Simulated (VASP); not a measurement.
# MgO2 (Pa-3) in VASP: a series of runs, part 2 of 2

VASP 6.6.1. Earlier steps stand in the parts before.

## (4) Band structure, PW91

Contents of POSCAR:

```
MgO2
1.0
    4.8286124700      0.0000000000      0.0000000000
    0.0000000000      4.8286124700      0.0000000000
    0.0000000000      0.0000000000      4.8286124700
Mg O
4 8
Direct
    0.0000000000      0.0000000000      0.0000000000
    0.5000000000      0.0000000000      0.5000000000
    0.5000000000      0.5000000000      0.0000000000
    0.0000000000      0.5000000000      0.5000000000
    0.5894244400      0.9105755600      0.0894244400
    0.9105755600      0.0894244400      0.5894244400
    0.0894244400      0.5894244400      0.9105755600
    0.4105755600      0.4105755600      0.4105755600
    0.5894244400      0.5894244400      0.5894244400
    0.9105755600      0.4105755600      0.0894244400
    0.0894244400      0.9105755600      0.4105755600
    0.4105755600      0.0894244400      0.9105755600
```

Contents of INCAR.step1:

```
SYSTEM = MgO2
PREC = Accurate
ENCUT = 520
EDIFF = 1E-7
ISMEAR = -1
SIGMA = 0.05
LREAL = .False.
LASPH = .True.
NELM = 80
ALGO = Fast
ISIF = 2
LWAVE = .False.
LCHARG = .True.
GGA = 91
```

Contents of KPOINTS.step1:

```
Automatic mesh
0
Gamma
  6 6 6
  0 0 0
```

Contents of INCAR.step2:

```
SYSTEM = MgO2
PREC = Accurate
ENCUT = 520
EDIFF = 1E-7
ISMEAR = 0
SIGMA = 0.05
LREAL = .False.
LASPH = .True.
NELM = 80
ALGO = Fast
ISIF = 2
LWAVE = .False.
LCHARG = .False.
GGA = 91
ICHARG = 11
```

Contents of KPOINTS.step2:

```
path GXMGRX,MR
15
line-mode
reciprocal
 0.0000000000  0.0000000000  0.0000000000  G
 0.0000000000  0.5000000000  0.0000000000  X

 0.0000000000  0.5000000000  0.0000000000  X
 0.5000000000  0.5000000000  0.0000000000  M

 0.5000000000  0.5000000000  0.0000000000  M
 0.0000000000  0.0000000000  0.0000000000  G

 0.0000000000  0.0000000000  0.0000000000  G
 0.5000000000  0.5000000000  0.5000000000  R

 0.5000000000  0.5000000000  0.5000000000  R
 0.0000000000  0.5000000000  0.0000000000  X

 0.5000000000  0.5000000000  0.0000000000  M
 0.5000000000  0.5000000000  0.5000000000  R
```

Potentials or basis: VASP PAW PBE potentials, release 64 (Mg, O).

Run with:

```sh
cat potpaw_PBE.64/Mg/POTCAR potpaw_PBE.64/O/POTCAR > POTCAR
cp INCAR.step1 INCAR
cp KPOINTS.step1 KPOINTS
mpirun -np 1 vasp_std > vasp.out
cp INCAR.step2 INCAR
cp KPOINTS.step2 KPOINTS
mpirun -np 1 vasp_std > vasp.out
```

OUTCAR:

```text
SYSTEM = MgO2
   PREC = Accurate
   ENCUT = 520
   EDIFF = 1E-7
   ISMEAR = 0
   LREAL = .False.
   LASPH = .True.
   NELM = 80
   ISIF = 2
   GGA = 91
   ICHARG = 11

 ion  position               nearest neighbor table
   1  0.000  0.000  0.000-   5 2.07   6 2.07   7 2.07  10 2.07  11 2.07  12 2.07   2 3.41   3 3.41
                             4 3.41   2 3.41   4 3.41   3 3.41   4 3.41   4 3.41   2 3.41   3 3.41
   2  0.500  0.000  0.500-   5 2.07   6 2.07   8 2.07   9 2.07  11 2.07  12 2.07   1 3.41   3 3.41
                             4 3.41   1 3.41   3 3.41   3 3.41   4 3.41   3 3.41   1 3.41   4 3.41
[... 1143 lines left out ...]
  energy-cutoff  :      520.00
  volume of cell :      112.58
      direct lattice vectors                 reciprocal lattice vectors
     4.828612470  0.000000000  0.000000000     0.207098831  0.000000000  0.000000000
     0.000000000  4.828612470  0.000000000     0.000000000  0.207098831  0.000000000
     0.000000000  0.000000000  4.828612470     0.000000000  0.000000000  0.207098831

 POSITION                                       TOTAL-FORCE (eV/Angst)
 -----------------------------------------------------------------------------------
      0.00000      0.00000      0.00000        -0.000000      0.000000      0.000000
      2.41431      0.00000      2.41431        -0.000000      0.000000      0.000000
      2.41431      2.41431      0.00000        -0.000000      0.000000      0.000000
      0.00000      2.41431      2.41431        -0.000000      0.000000      0.000000
      2.84610      4.39682      0.43180         0.081913     -0.081913      0.081913
      4.39682      0.43180      2.84610        -0.081913      0.081913      0.081913
      0.43180      2.84610      4.39682         0.081913      0.081913     -0.081913
      1.98251      1.98251      1.98251        -0.081913     -0.081913     -0.081913
      2.84610      2.84610      2.84610         0.081913      0.081913      0.081913
      4.39682      1.98251      0.43180        -0.081913     -0.081913      0.081913
      0.43180      4.39682      1.98251         0.081913     -0.081913     -0.081913
      1.98251      0.43180      4.39682        -0.081913      0.081913     -0.081913
 -----------------------------------------------------------------------------------
    total drift:                                0.000000     -0.000000      0.000000

  FREE ENERGIE OF THE ION-ELECTRON SYSTEM (eV)
  ---------------------------------------------------
  free  energy   TOTEN  =       -67.0508467069 eV

  energy  without entropy=      -67.0508467069  energy(sigma->0) =      -67.05084671
```

OSZICAR.step1:

```text
N       E                     dE             d eps       ncg     rms          rms(c)
DAV:   1     0.347274093542E+03    0.34727E+03   -0.30467E+04  1744   0.151E+03
DAV:   2    -0.497058467835E+02   -0.39698E+03   -0.38803E+03  2165   0.322E+02
DAV:   3    -0.721081214835E+02   -0.22402E+02   -0.22256E+02  1993   0.851E+01
DAV:   4    -0.723062581964E+02   -0.19814E+00   -0.19780E+00  1944   0.858E+00
DAV:   5    -0.723083071126E+02   -0.20489E-02   -0.20482E-02  1963   0.827E-01    0.172E+01
RMM:   6    -0.671903711547E+02    0.51179E+01   -0.13689E+01  1693   0.184E+01    0.761E+00
RMM:   7    -0.669129534178E+02    0.27742E+00   -0.35453E+00  1839   0.856E+00    0.340E+00
RMM:   8    -0.668902246336E+02    0.22729E-01   -0.59285E-01  1731   0.467E+00    0.882E-01
RMM:   9    -0.668690669018E+02    0.21158E-01   -0.61047E-02  1828   0.141E+00    0.246E-01
RMM:  10    -0.668723857051E+02   -0.33188E-02   -0.53657E-02  1865   0.114E+00    0.319E-01
RMM:  11    -0.668709713960E+02    0.14143E-02   -0.26792E-02  1786   0.868E-01    0.167E-01
RMM:  12    -0.668701230760E+02    0.84832E-03   -0.19112E-03  1824   0.234E-01    0.537E-02
RMM:  13    -0.668701138345E+02    0.92415E-05   -0.84158E-04  1890   0.142E-01    0.141E-02
RMM:  14    -0.668701126110E+02    0.12234E-05   -0.84375E-05  1855   0.458E-02    0.544E-03
RMM:  15    -0.668701136361E+02   -0.10251E-05   -0.12064E-05  1980   0.119E-02    0.311E-03
RMM:  16    -0.668701137101E+02   -0.74012E-07   -0.15002E-06  1645   0.495E-03    0.868E-04
RMM:  17    -0.668701137082E+02    0.19427E-08   -0.95047E-07  1706   0.446E-03
   1 F= -.66870114E+02 E0= -.66870114E+02  d E =-.768322E-10
```

Hardware: 1 thread of AMD EPYC 7R43 (Zen 3), shared host.

Results:

```yaml
Band_gap_on_the_k_mesh: 3.96 eV, indirect (least direct gap 4.09 eV)
Band_gap_along_the_path: 3.95 eV, indirect (least direct gap 4.07 eV)
```

Levels at the corners of the path, in eV from the valence-band top:
```csv
point,band 26,band 27,band 28,band 29,band 30,band 31
Γ,-0.49,0.00,0.00,4.57,4.58,4.58
X,-0.71,-0.12,-0.12,4.02,4.02,4.44
X,-0.71,-0.12,-0.12,4.02,4.02,4.44
M,-0.49,-0.49,-0.49,4.22,4.22,4.22
M,-0.49,-0.49,-0.49,4.22,4.22,4.22
Γ,-0.49,0.00,0.00,4.57,4.58,4.58
Γ,-0.49,0.00,0.00,4.57,4.58,4.58
R,-0.56,-0.56,-0.56,4.51,4.51,4.51
R,-0.56,-0.56,-0.56,4.51,4.51,4.51
X,-0.71,-0.12,-0.12,4.02,4.02,4.44
M,-0.49,-0.49,-0.49,4.22,4.22,4.22
R,-0.56,-0.56,-0.56,4.51,4.51,4.51
```

Caveat: the log is that of the step along the path at fixed density, whose energy, stress, charges and moments have no meaning; the PAW data sets were made with another functional, which shifts forces and pressure a little.

## (5) Band structure, AM05

Contents of INCAR:

```
PREC = Accurate
ENCUT = 520
EDIFF = 1E-6
ISMEAR = -1
SIGMA = 0.05
LREAL = F
LASPH = T
NELM = 100
ALGO = Normal
ISIF = 2
LWAVE = F
LCHARG = F
GGA = AM
```

Contents of KPOINTS:

```
Automatic mesh
0
Gamma
  6 6 6
```

POSCAR is that of step 4.

Contents of KPOINTS_OPT:

```
path GXMGRX,MR
20
line-mode
reciprocal
 0.0000000000  0.0000000000  0.0000000000  G
 0.0000000000  0.5000000000  0.0000000000  X

 0.0000000000  0.5000000000  0.0000000000  X
 0.5000000000  0.5000000000  0.0000000000  M

 0.5000000000  0.5000000000  0.0000000000  M
 0.0000000000  0.0000000000  0.0000000000  G

 0.0000000000  0.0000000000  0.0000000000  G
 0.5000000000  0.5000000000  0.5000000000  R

 0.5000000000  0.5000000000  0.5000000000  R
 0.0000000000  0.5000000000  0.0000000000  X

 0.5000000000  0.5000000000  0.0000000000  M
 0.5000000000  0.5000000000  0.5000000000  R
```

Run with:

```sh
cat potpaw_PBE.64/Mg/POTCAR potpaw_PBE.64/O/POTCAR > POTCAR
mpirun -np 1 vasp_std > vasp.out
```

It converged, with:

```yaml
Free_energy: -67.6346 eV
Pressure: 1.1 GPa
Largest_force: 0.335 eV/Å
Band_gap_on_the_k_mesh: 3.88 eV, indirect (least direct gap 4.01 eV)
Band_gap_along_the_path: 3.86 eV, indirect (least direct gap 3.99 eV)
```

Forces on the atoms (eV/Å):
```
Mg   0.000  0.000  0.000
Mg   0.000  0.000  0.000
Mg   0.000  0.000  0.000
Mg   0.000  0.000  0.000
O   -0.193  0.193 -0.193
O    0.193 -0.193 -0.193
O   -0.193 -0.193  0.193
O    0.193  0.193  0.193
O   -0.193 -0.193 -0.193
O    0.193  0.193 -0.193
O   -0.193  0.193  0.193
O    0.193 -0.193  0.193
```

Levels at the corners of the path, in eV from the valence-band top:
```tsv
point	band 24	band 25	band 26	band 27	band 28	band 29	band 30	band 31	band 32	band 33
Γ	-0.50	-0.50	-0.50	0.00	0.00	4.48	4.51	4.51	4.51	6.54
X	-0.87	-0.72	-0.72	-0.12	-0.12	3.94	3.94	4.36	4.36	8.81
X	-0.87	-0.72	-0.72	-0.12	-0.12	3.94	3.94	4.36	4.36	8.81
M	-0.68	-0.49	-0.49	-0.49	-0.49	4.14	4.14	4.14	4.14	9.56
M	-0.68	-0.49	-0.49	-0.49	-0.49	4.14	4.14	4.14	4.14	9.56
Γ	-0.50	-0.50	-0.50	0.00	0.00	4.48	4.51	4.51	4.51	6.54
Γ	-0.50	-0.50	-0.50	0.00	0.00	4.48	4.51	4.51	4.51	6.54
R	-0.74	-0.57	-0.57	-0.57	-0.57	4.43	4.43	4.43	4.43	9.43
R	-0.74	-0.57	-0.57	-0.57	-0.57	4.43	4.43	4.43	4.43	9.43
X	-0.87	-0.72	-0.72	-0.12	-0.12	3.94	3.94	4.36	4.36	8.81
M	-0.68	-0.49	-0.49	-0.49	-0.49	4.14	4.14	4.14	4.14	9.56
R	-0.74	-0.57	-0.57	-0.57	-0.57	4.43	4.43	4.43	4.43	9.43
```

Caveat: the PAW data sets were made with another functional, which shifts forces and pressure a little.

## (6) The runs side by side

| level | gap on the mesh (eV) | pressure (GPa) | largest force (eV/Å) |
| --- | --- | --- | --- |
| revPBE | 4.03 | 9.0 | 0.14 |
| BLYP | 4.06 | 9.0 | 0.55 |
| PW91 | 3.96 | - | - |
| AM05 | 3.88 | 1.1 | 0.33 |

Alike in all rows: task band structure; potentials or basis VASP PAW PBE potentials, release 64 (Mg, O); no spin polarisation; cell as given; k mesh 6 × 6 × 6; cutoff (eV) 520; smearing fermi-dirac 0.05 eV.

On the cell as given the gap runs from 3.86 eV (AM05) to 4.04 eV (BLYP). The pressure there spans 1.1 GPa (AM05) to 9.0 GPa (BLYP); a positive pressure means that this level wants a larger cell, a negative one a smaller.

Caveats: the PAW data sets were made with another functional, which shifts forces and pressure a little.

Total energies depend on the potentials used, so only differences within one code and one set of settings carry meaning.
